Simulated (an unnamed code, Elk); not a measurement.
## MgS: near-edge spectrum at the S L2,3 edge

```
Mg S
1.0
     0.00000    2.60165    2.60165
     2.60165    0.00000    2.60165
     2.60165    2.60165    0.00000
Mg S
1 1
Cartesian
  0.0000 0.0000 0.0000
  2.6016 2.6016 2.6016
```

Atom numbers follow the list: Mg1, S2.

The cell is COD entry 9008672, as deposited and not checked against the literature; nothing was relaxed.

These are results of DFT, PBE, all-electron APW+lo, Dirac cores, scalar-relativistic bands with second-variational spin-orbit coupling in Elk 11.2.3 with local patches, not measurements.

Settings: a Γ-centred 8×8×8 k mesh, Fermi–Dirac smearing of 0.272 eV, R·Kmax = 8 on the mean sphere radius, lmax = 10, no spin polarisation; Elk's stock basis has no local orbital for empty d or f shells, so empty levels can lie too high; the unnamed code's LAPW agrees with Elk's plain run of this crystal within 0.15 eV in the gap (where the two part, Elk's levels and gaps are left out); second-variational spin–orbit splittings of p shells run somewhat low.

The S 2p shell is put among the bands by a local orbital, and Im ε is summed over dipole transitions between independent particles: no core hole and no many-body shifts, Lorentzian width 0.27 eV, then smoothed by a Gaussian of σ = 0.45 eV. The mean is that of the xx, yy and zz components. Energies count from the threshold (the core level to the lowest empty state), 151 eV on the Kohn–Sham scale; measured edges lie higher. Transitions from the deeper spin–orbit partner start 1.3 eV higher, and overlap the range shown. Heights depend on the basis. Peak positions grow less certain, by 1 to 2 eV, past some 12 eV over an onset, and fine ripples come from the finite k mesh.

(1) Where do the distinct peaks (prominence of 5 units or more within the range shown) of the orientation-averaged spectrum lie (height, with the largest as 100)?

(2) Tabulate the spectrum, scaled to 100 at the maximum of the mean.

## Answers

(1) 5.6 eV (100), 14.5 eV (89).

(2) 
```tsv
E − threshold (eV)	mean
-1.4	4
-0.9	5
-0.5	6
0.0	10
0.5	16
1.0	25
1.4	41
1.9	62
2.4	82
2.9	92
3.3	93
3.8	95
4.3	96
4.8	95
5.2	98
5.7	100
6.2	93
6.7	84
7.1	77
7.6	68
8.1	58
8.5	53
9.0	52
9.5	54
10.0	57
10.4	56
10.9	52
11.4	48
11.9	45
12.3	47
12.8	54
13.3	63
13.8	75
14.2	87
14.7	88
15.2	85
15.7	82
16.1	82
16.6	84
17.1	85
17.6	84
```

Wall-clock with 2 atoms in the input: unnamed code, 5.9 s, on one thread of Arm Neoverse N1 (where recorded). Time covers all that its run computed. The unnamed code was a development build.
